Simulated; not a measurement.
**How the vibrations of Al3Cu2 change with volume**

Level of theory: DFT PBEsol, scalar-relativistic, plane waves, PAW. Plane waves to 420 eV; Γ-centred k mesh 12×12×8; Fermi-Dirac smearing of 0.15 eV. No spin polarisation. Phonons by linear response, acoustic sum rule imposed.

Equilibrium structure at this level:
Space group P-3m1 (No. 164). a = 4.101 Å, b = 4.101 Å, c = 4.986 Å, α = 90.00°, β = 90.00°, γ = 120.00°
| atom | site | symmetry | x | y | z |
| --- | --- | --- | --- | --- | --- |
| Al | 1a | -3m. | 0.0000 | 0.0000 | 0.0000 |
| Al | 2d | 3m. | 0.3333 | 0.6667 | 0.3517 |
| Cu | 2d | 3m. | 0.3333 | 0.6667 | 0.8428 |

In a metal, frequencies depend on the k mesh and the smearing, soft modes most.

Cells at 0.98 and 1.02 times the equilibrium volume were relaxed in shape and atoms as far as symmetry leaves them free; γ = −d ln ν / d ln V, modes matched by rank.

**Question.** Give the optical frequencies at Γ (cm⁻¹) at the three volumes and the mode Grüneisen parameters.

**Answer.**
| 0.98 V | V | 1.02 V | γ | degeneracy |
| --- | --- | --- | --- | --- |
| 132 | 125 | 119 | 2.68 | 2 |
| 160 | 154 | 148 | 2.06 | 1 |
| 189 | 183 | 178 | 1.48 | 1 |
| 207 | 200 | 192 | 1.93 | 2 |
| 281 | 271 | 261 | 1.92 | 2 |
| 334 | 322 | 310 | 1.92 | 2 |
| 335 | 322 | 311 | 1.86 | 1 |
| 368 | 355 | 343 | 1.76 | 1 |

**Question.** What pressures hold the two strained cells, and what bulk modulus follows?

**Answer.** 2.36 GPa at 0.98 V and -2.11 GPa at 1.02 V, so B = −dP/d ln V ≈ 112 GPa.

Wall times, where recorded: PBEsol fixed-volume relaxation (2 runs, 5 atoms), 26 to 29 s each on 2 threads; PBEsol cell relaxation (5 atoms), 75 s on one thread; PBEsol phonon run (3 runs), 3.1 to 5.1 min each on 2 threads. They ran on various Arm Neoverse and Intel Xeon processors. This isn't a like-for-like benchmark. The hosts were shared with other jobs. The program was a development build.
